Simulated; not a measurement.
**BeCo: reading a single point**

```xyz
2
Lattice="2.5839 0.0000 0.0000 0.0000 2.5839 0.0000 0.0000 0.0000 2.5839" Properties=species:S:1:pos:R:3 pbc="T T T"
Be    0.0000    0.0000    0.0000
Co    1.2920    1.2920    1.2920
```

Level: PBE, no spin polarisation; 420 eV; 13×13×13 Γ-centred mesh; fermi-dirac occupations (width 0.1 eV); the program, fixed geometry.

- Electronic structure: It is a metal, with about 2.2 states/eV a cell as the mean within 0.25 eV of the Fermi level, mostly Co d (91 %).
- Formation energy: -0.29 eV an atom against the elements' usual phases (free molecules for gases, crystals otherwise, with no correction for O₂ or N₂), so it is bound against them; other compounds may still compete. Relaxing would lower it.
- Charges: Bader charges in e: Be +1.44, Co -1.44. In the mean Be gives up most and Co takes most.
- Stress: The pressure is 2.0 GPa (compression positive), so with the atoms held at these fractions the cell would first expand.

Origin: a database entry at a rescaled volume. Caveats: no spin polarisation, so a magnetic state may lie lower.

Time and hardware: the run behind this (2 atoms in its input) took 8.9 s of wall time on one thread (processor not recorded). The program was a development build.
